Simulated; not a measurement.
Input and command of a calculation (plane waves; scalar-relativistic PAW potentials unless the input names others):

```yaml
crystal:
  lattice:
    - [5.8314336284, -3.366779775, 6.3808424444]
    - [-1.0e-10, 6.7335595502, 6.3808424444]
    - [-5.8314336283, -3.3667797751, 6.3808424444]
  atoms:
    - { symbol: Al, position: [0.2281909405, 0.2274716699, 0.5507896889] }
    - { symbol: Al, position: [0.8878685876, 0.5559314503, 0.5558082287] }
    - { symbol: Al, position: [0.5516220762, 0.2275230275, 0.2273762509] }
    - { symbol: Al, position: [0.9170308299, 0.1802065789, 0.916243223] }
    - { symbol: Al, position: [0.2282244918, 0.5509659239, 0.2273788931] }
    - { symbol: Al, position: [0.5566396712, 0.8871778458, 0.5558315419] }
    - { symbol: Al, position: [0.9170893668, 0.9163654083, 0.1801122768] }
    - { symbol: Al, position: [0.5566435453, 0.5559546105, 0.887012522] }
    - { symbol: Al, position: [0.1809730344, 0.9163450543, 0.9161946725] }
    - { symbol: Al, position: [0.6149400178, 0.2807557142, 0.614133988] }
    - { symbol: Al, position: [0.2815560193, 0.6141781921, 0.6141769694] }
    - { symbol: Al, position: [0.9483259862, 0.2769351311, 0.2768889777] }
    - { symbol: Al, position: [0.2776551608, 0.27693301, 0.9475891907] }
    - { symbol: Al, position: [0.614937487, 0.6141573419, 0.2808097069] }
    - { symbol: Al, position: [0.9422885519, 0.9416251715, 0.6069424171] }
    - { symbol: Al, position: [0.2776525698, 0.9476467375, 0.2768500018] }
    - { symbol: Al, position: [0.9423358799, 0.6069822468, 0.9415908513] }
    - { symbol: Al, position: [0.6076929806, 0.9416222629, 0.9415465515] }
    - { symbol: P, position: [0.349511234, 0.3487850676, 0.6823820633] }
    - { symbol: P, position: [0.0151095897, 0.6789577005, 0.678920332] }
    - { symbol: P, position: [0.6831796473, 0.3487864062, 0.3487492738] }
    - { symbol: P, position: [0.0132675312, 0.3495678701, 0.0124800874] }
    - { symbol: P, position: [0.3495351065, 0.6824822967, 0.3487673077] }
    - { symbol: P, position: [0.6796803583, 0.0143801007, 0.6789205457] }
    - { symbol: P, position: [0.0132778174, 0.012554564, 0.3495195892] }
    - { symbol: P, position: [0.6796772464, 0.6789644654, 0.0143375477] }
    - { symbol: P, position: [0.3502905213, 0.0125717492, 0.0124844579] }
    - { symbol: P, position: [0.7437782594, 0.3952814968, 0.7430083637] }
    - { symbol: P, position: [0.3959667932, 0.7430952202, 0.7430355976] }
    - { symbol: P, position: [0.0698170028, 0.4035432087, 0.4034138122] }
    - { symbol: P, position: [0.4042418428, 0.4035600593, 0.0689867429] }
    - { symbol: P, position: [0.7438186208, 0.7430924286, 0.3952004999] }
    - { symbol: P, position: [0.0734350449, 0.0727337833, 0.7095212618] }
    - { symbol: P, position: [0.4042350415, 0.069089755, 0.4034129889] }
    - { symbol: P, position: [0.0734362206, 0.7096485043, 0.0726495528] }
    - { symbol: P, position: [0.7103271351, 0.072699374, 0.0726810911] }
    - { symbol: O, position: [0.0264430482, 0.0257006034, 0.0255763049] }
  host:
    lattice:
      - [3.8876224189, 0.0, 0.0]
      - [-1.9438112095, 3.3667797751, 0.0]
      - [0.0, 0.0, 6.3808424444]
    atoms:
      - { symbol: Al, position: [0.3333333333, 0.6666666667, 4.68392e-05] }
      - { symbol: Al, position: [0.6666666667, 0.3333333333, 0.5000468392] }
      - { symbol: P, position: [0.3333333333, 0.6666666667, 0.3749531608] }
      - { symbol: P, position: [0.6666666667, 0.3333333333, 0.8749531608] }
basis:
  ecutwfc: 420
  xc_grid: 2
kpoints:
  mp_grid: { grid: [2, 2, 2], shift: [0.5, 0.5, 0.5] }
  KSPACING: 0.3
hamiltonian:
  xc: pbe
scf:
  occupations: { method: gaussian, width: 0.01 }
  max_iter: 60
output:
  forces: true
  eigenvalues: true
```

```bash
dft run input.yaml --threads 4 --pin off --max-ram 10240MiB --backend cpu --events-out ev --progress --plain --runs-dir out
```

What will the program do with this input?

The program refuses it, because of a keyword of another program (kpoints.KSPACING: not typed → 0.3). Without that key it is accepted.

Abridged log:
```
Error: YAML parse error: error: line 59 column 3: unknown field `KSPACING`, expected one of mp_grid, list, band_path, initial_grid, further_shifts
  --> <input>:59:3
   |
57 | kpoints:
58 |   mp_grid: { grid: [2, 2, 2], shift: [0.5, 0.5, 0.5] }
59 |   KSPACING: 0.3
   |   ^ unknown field `KSPACING`, expected one of mp_grid, list, band_path, initial_grid, further_shifts
60 | hamiltonian:
61 |   xc: pbe
   |
```